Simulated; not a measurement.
A first try at a single point of Tl, space group R-3m, using the program's Python interface.

`scf_tl.py`
```python
from pathlib import Path
import warnings

import dft
import numpy as np

warnings.simplefilter("ignore", dft.DeckWarning)

lattice = dft.Lattice.of(
    (1.781052, 1.028291, 8.240417),
    (-1.781052, 1.028291, 8.240417),
    (0.0, -2.056582, 8.240417),
)
sites = [
    ("Tl", (0.0, 0.0, 0.0)),
    ("Tl", (0.220941, 0.220941, 0.220941)),
    ("Tl", (0.779059, 0.779059, 0.779059)),
]
structure = dft.Crystal(lattice=lattice)
for symbol, position in sites:
    structure = structure.atom(symbol, position)

model = (
    structure.calculation()
    .functional("PBE")
    .occupations(dft.OccupationsMethod.GAUSSIAN)
    .kpoints(8)
    .basis(-500)
    .compute(density=True, potential=True, electron_localization_function=True, output_files={"volumetric_format": "npy"}, band_table=True)
)
session = model.session()
planned = session.plan(threads=1)
out = planned.execute()
summary = out.report

n_atoms = len(summary["lattice"]["sites"])
print("F =", round(summary["free_energy_ev"], 4), "eV for", n_atoms, "atoms")
print("E(sigma -> 0) =", round(summary["energy_sigma0_ev"], 4), "eV, TS =", round(summary["entropy_ts_ev"], 5), "eV")
print("closed by", summary["closed_by"], "after", summary["n_iterations"], "iterations")

folder = Path(out.write_results("fields"))
for name in sorted(p.name for p in folder.glob("*.npy")):
    field = np.load(folder / name)
    print(f"{name:16s} {str(field.shape):16s} min {field.min():10.4f}  mean {field.mean():10.4f}  max {field.max():10.4f}")

print("energy terms (eV)")
for term, value in summary["components"].items():
    if abs(value) > 1e-9:
        print(f"  {term:26s} {value:16.5f}")

edges = summary.get("band_edges_ev")
if edges:
    print(f"band edges on the mesh: {edges[0]:.3f} and {edges[1]:.3f} eV, gap {edges[1] - edges[0]:.3f} eV")
else:
    print("no band edges reported; Fermi level", round(summary["fermi_energy_ev"], 3), "eV")
```

Running `python scf_tl.py` prints:
```text
Traceback (most recent call last):
  File "scf_tl.py", line 31, in <module>
    session = model.session()
  ...
dft.RefusalError: invalid value for `basis.ecutwfc`: must be finite and > 0; got -500 eV
```
(Library frames cut from the traceback.)

What is wrong, and how is it mended?

The fault: the cutoff is negative. The change:

```diff
--- before
+++ after
@@ -27,3 +27,3 @@
     .kpoints(8)
-    .basis(-500)
+    .basis(510)
     .compute(density=True, potential=True, electron_localization_function=True, output_files={"volumetric_format": "npy"}, band_table=True)
```

With that change:

```console
$ python scf_tl.py
F = -34332.3878 eV for 3 atoms
E(sigma -> 0) = -34332.3816 eV, TS = 0.01247 eV
closed by deck_thresholds after 6 iterations
elf.npy          (27, 64, 27)     min     0.0051  mean     0.2317  max     0.4204
rho.npy          (27, 64, 27)     min     0.0372  mean     0.4307  max     9.1085
v_es.npy         (27, 64, 27)     min   -37.5659  mean     4.9203  max    12.9853
v_tot.npy        (27, 64, 27)     min   -65.2761  mean    -5.0198  max     7.1711
energy terms (eV)
  e_band                             -3.13359
  e_kinetic                        1000.38652
  e_local                         -2721.56931
  e_nonlocal                        951.34113
  e_hartree                        1005.31722
  e_xc                             -692.06022
  e_vxc                            -426.20689
  e_paw                          -30492.11580
  e_vpaw                           -817.71348
  e_augmentation_tail                 0.00005
  e_ewald                         -3383.67495
  e_smearing                         -0.01247
no band edges reported; Fermi level 9.706 eV
```

Reading the output:
- Absolute energies stand on the zero of these potentials, so only differences at equal settings mean something. A total without «per atom» is that of the cell as typed.
- The energy terms are those on the plane-wave grid, with the one-centre PAW part apart; e_band, e_vxc and e_vpaw aren't summands of the total.
- The mesh is modest for a metal, so energies can be off by several to tens of meV an atom and pressures by half a GPa or more; differences at equal mesh fare better.
- The zero of the levels is a convention of the potentials, so an absolute Fermi energy is no work function.
- Densities and potentials on the grid are those of the valence electrons, and inside the cores they hang on the potentials used.
- This isn't the structure that Tl takes at ambient conditions.
- Levels are Kohn-Sham eigenvalues on this mesh, without spin-orbit coupling.
- Cost: about 12 core-seconds.

(Lines on the test bed's own set-up are left out of the output.)
